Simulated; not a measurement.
Phonons of LaOF

The computed numbers are results of PBEsol, scalar-relativistic (no spin polarisation) in a plane-wave PAW code at 420 eV, Gaussian smearing of 0.05 eV; PAW files: the program's generated set soft_2.

```cif
data_structure
_symmetry_space_group_name_H-M 'P 1'
_symmetry_Int_Tables_number 1
_cell_length_a 7.0795
_cell_length_b 7.0795
_cell_length_c 7.0795
_cell_angle_alpha 32.936
_cell_angle_beta 32.936
_cell_angle_gamma 32.936
_cell_volume 93.33
loop_
_atom_site_label
_atom_site_type_symbol
_atom_site_fract_x
_atom_site_fract_y
_atom_site_fract_z
_atom_site_occupancy
La1 La 0.24176 0.24176 0.24176 1
La2 La 0.75824 0.75824 0.75824 1
O1 O 0.12311 0.12311 0.12311 1
O2 O 0.87689 0.87689 0.87689 1
F1 F 0.37103 0.37103 0.37103 1
F2 F 0.62897 0.62897 0.62897 1
```

The chain of runs began from a cell as deposited in COD, expanded in volume.

Force constants come from finite displacements in a 2×2×2 supercell (the unit cell's 8×8×8 k-mesh, folded to it); the long-range dipole term is included. Points in reciprocal vectors of this cell: Γ = (0.000, 0.000, 0.000), T = (0.500, 0.500, 0.500), H2 = (0.813, 0.187, 0.500), H0 = (0.500, -0.187, 0.187), L = (0.500, 0.000, 0.000), S0 = (0.343, -0.343, 0.000), S2 = (0.657, 0.000, 0.343), F = (0.500, 0.000, 0.500).

Q: Is the structure dynamically stable along this path, and where does the spectrum end?

A: Yes: no branch is imaginary beyond numerical noise. The highest frequency is 529 cm⁻¹, at Γ. Points that don't fit the supercell are interpolated. At Γ the polar modes depend on the direction of approach; the table gives the limit along the path's first leg.

Frequencies at the named points (cm⁻¹, imaginary ones negative):
```tsv
point	ω (cm⁻¹)
Γ	0 0 0 101 101 184 210 210 253 253 291 331 331 355 374 374 393 529
T	55 55 89 89 105 154 211 211 249 249 284 336 336 358 371 371 396 528
H2	114 114 154 162 181 182 188 195 203 249 257 261 314 328 350 426 457 457
H0	114 114 154 162 181 182 188 195 203 249 257 261 314 328 350 426 457 457
L	99 120 134 137 175 190 202 207 217 242 254 263 296 331 357 371 469 505
S0	114 115 155 165 175 185 188 197 199 249 256 263 312 331 349 429 455 456
S2	114 115 155 165 175 185 188 197 199 249 256 263 312 331 349 429 455 456
F	95 99 124 125 159 190 202 207 224 261 274 283 288 334 341 371 470 501
```

Q: What does the harmonic approximation give for the vibrational free energy, entropy and heat capacity?

A: Zero-point energy 47.0 meV/atom.
| T (K) | F_vib (meV/atom) | S (J/K per mole of atoms) | C_V (J/K per mole of atoms) |
| --- | --- | --- | --- |
| 100 | 44.8 | 6.3 | 10.8 |
| 200 | 32.8 | 16.7 | 18.7 |
| 300 | 11.1 | 24.9 | 21.7 |
| 400 | -18.2 | 31.4 | 23.0 |
| 500 | -53.5 | 36.6 | 23.7 |
| 600 | -93.8 | 40.9 | 24.0 |
| 700 | -138.2 | 44.7 | 24.3 |
| 800 | -186.2 | 47.9 | 24.4 |
| 900 | -237.3 | 50.8 | 24.5 |
| 1000 | -291.4 | 53.4 | 24.6 |

The highest mode, 529 cm⁻¹, is worth 760 K. At 300 K the heat capacity has reached 87 % of the classical limit 3R = 24.9 J/K per mole of atoms, since the stiffer modes are still partly frozen out.

Cost: 20 min on 4 threads of Arm Neoverse V1, on a shared host, peak memory 6.3 GiB.

No spin–orbit coupling, a notable omission for heavy elements.
